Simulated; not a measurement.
ZnPt3: strain energy, fitted

ZnPt3, Pm-3m, a = 3.895 Å. The structure is a COD entry; whether it is the stable form wasn't checked. The program: r2SCAN, PAW, 500 eV, Γ-centred 14×14×14 mesh on 4 atoms, Gaussian smearing 0.10 eV; no spin polarisation. Series: uniaxial strain along a, with b, c and atoms relaxed; x is the strain in per cent. y is the free energy over the unstrained cell, V0 = 14.774 Å³/atom.

| x (%) | y (meV/atom) |
| --- | --- |
| -3.0 | ? |
| -2.0 | 2.49 |
| -1.0 | 0.63 |
| 0.0 | 0.00 |
| 1.0 | 0.61 |
| 2.0 | 2.44 |
| 3.0 | 5.50 |

Question: Fit y = c2 x² + c3 x³ to the other rows, turn c2 into a modulus, and predict the missing energy.

Answer: Least squares on the rows shown. y = 0.6176 x² − 0.002330 x³. In eV per unit strain² c2 is 6.176; this is Young's modulus along the axis (E = ½ Y V0 ε²): 2 × 6.176 × 160.2 / (14.774) = 134 GPa. At x = -3.0 the fit asked for gives 5.62 meV/atom. The run gave 5.53 meV/atom, so the fit is 0.09 meV/atom too high, a small miss on the scale of the series.

Spin–orbit coupling is left out, which can shift energies with elements as heavy as these.

Cost: 7 runs of about 11 core-minutes in all, on AMD EPYC 9R45 (Zen 5) (shared hosts).